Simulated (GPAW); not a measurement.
Runs of GPAW 26.7.0 on CoO. It takes space group Fm-3m (No. 225, cubic). The conventional cell has a = 4.263 Å, b = 4.263 Å, c = 4.263 Å, α = 90.00°, β = 90.00°, γ = 90.00°. Co (site symmetry m-3m) has 6 O at 2.13 Å as nearest neighbours. O (site symmetry m-3m) is surrounded by 6 Co at 2.13 Å. 

| task | level | potentials or basis | cell | eigensolver | optimizer | fmax | max steps | convergence | gap on the mesh (eV) | pressure (GPa) | moment (μB) | relaxed volume (Å³/atom) |
| --- | --- | --- | --- | --- | --- | --- | --- | --- | --- | --- | --- | --- |
| relaxation of cell and atoms | BLYP+D3(BJ) | PAW data sets generated in the run's folder for this functional, pw | relaxed | davidson | BFGS | 0.02 eV/Å | 100 | density=1e-05 forces=0.0001 | none | 0.2 | 2.80 | (c) |
| relaxation of cell and atoms | BLYP+D4 | PAW data sets generated in the run's folder for this functional, pw | relaxed | davidson | FIRE | 0.02 eV/Å | 40 | density=1e-05 forces=0.0001 | none | -0.3 | 2.80 | 9.63 |
| relaxation of cell and atoms | LDA | the program's PAW data sets (release 1.2.1) made for this functional, pw | relaxed | - | BFGS | 0.02 eV/Å | 40 | density=1e-05 forces=0.0001 | none | 0.2 | 2.21 | (b) |
| band structure | LDA | the program's PAW data sets (release 1.2.1) made for this functional, pw | as given | - | - | - | - | - | - | -18.6 | (a) | - |
| band structure | PBEsol | PAW data sets generated in the run's folder for this functional, pw | as given | - | - | - | - | - | - | -10.0 | 2.96 | - |

Alike in all rows: spin collinear, ferromagnetic start; k mesh 11 × 11 × 11; cutoff (eV) 800; smearing fermi-dirac 0.05 eV.

Q: Fill in the values left out.

A: (a) 2.87; (b) 8.53; (c) 9.65.

Caveats: a cell with one magnetic atom can't hold antiferromagnetic order, which such compounds often take; semilocal functionals often make such compounds metallic where correlation or magnetic order opens a gap, which also shifts bond lengths; each step starts from the last one's moments, so a moment once lost doesn't come back (some runs); the real-space grid changes only in steps as the cell moves (some runs); pairwise dispersion overbinds metals, which lowers pressure and volume (some runs); the volume moved by -12 % from the deposited cell, more than functionals usually miss (some runs); so large a pressure means that the cell lies far from this level's equilibrium, or that cutoff or potentials fall short (some runs).

A gap of «none» marks a metal or a gap under the smearing width.

Runs at the PBE level aren't shown here.

Wall times with 2 atoms in the input: LDA band structure, 43 s; PBEsol band structure, 47 s; LDA cell relaxation, 81 s; BLYP+D3(BJ) cell relaxation, 85 s; BLYP+D4 cell relaxation, 2.6 min. They ran on one thread of Intel Xeon Platinum 8559C (Emerald Rapids). This isn't a like-for-like benchmark. The hosts were shared with other jobs.
